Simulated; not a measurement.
**Rb2S: a single-point run**

Wanted: a converged single-point run for Rb2S, and a check of what comes out. The structure is shown as the input types it.

Computed with an electronic-structure code (density functional or hybrid calculation with the settings of its input, plane waves (as first typed), unless a step's input says otherwise).

3 further runs of the same task are left out: 1 for a known fault of the program, 2 that didn't finish.

### 1 The system as given

Symmetry: Fm-3m, No. 225, cubic system. Conventional cell: a = 7.769 Å, b = 7.769 Å, c = 7.769 Å, α = 90.00°, β = 90.00°, γ = 90.00°. Around Rb (site symmetry -43m) lie 4 S at 3.36 Å. Around S (site symmetry m-3m) lie 8 Rb at 3.36 Å.

Coordinates:

```
CELL_PARAMETERS angstrom
0.00000 3.88453 3.88453
3.88453 0.00000 3.88453
3.88453 3.88453 0.00000
ATOMIC_POSITIONS crystal
Rb 0.25000 0.25000 0.25000
Rb 0.75000 0.75000 0.75000
S 0.00000 0.00000 0.00000
```

### 2 Running it

Input file input.yaml:

```yaml
crystal:
  lattice:
    - [0.0, 3.884526043, 3.884526043]
    - [3.884526043, 0.0, 3.884526043]
    - [3.884526043, 3.884526043, 0.0]
  atoms:
    - { symbol: Rb, position: [0.25, 0.25, 0.25] }
    - { symbol: Rb, position: [0.75, 0.75, 0.75] }
    - { symbol: S, position: [0.0, 0.0, 0.0] }
kpoints:
  mp_grid: { grid: [4, 4, 4] }
hamiltonian:
  xc: hse06
scf:
  occupations: { method: fixed }
  n_extra_bands: 4
  convergence: { dr2_threshold: 0.01 }
  max_iter: 88
output:
  forces: true
  stress: true
  eigenvalues: true
```

Run with:

```
> dft run input.yaml --threads 4 --pin off --max-ram 3686MiB --backend cpu --events-out ev --progress --plain --runs-dir out
```

What happens when this is run?

The program finished normally, with warnings (force scf threshold loose, stress exchange threshold loose, stress scf threshold loose). Its log warns: «scf.convergence.dr2_threshold = 1e-2 eV is looser than this run's default, which is 1e-7 eV or tighter. The error in the forces grows as the threshold's square root ...»

The threshold asked is loose, but the program put off the close and ended at dr2 = 1.7e-9, so little accuracy was lost here.

To check: delete scf.convergence.dr2_threshold (the default then holds).

Of two timed runs behind this (inputs of 3 atoms), the shorter took 41 s of wall time and the longer 63 s, on 4 threads (processor not recorded). Among them: HSE06 single point, 63 s. The program was a development build.
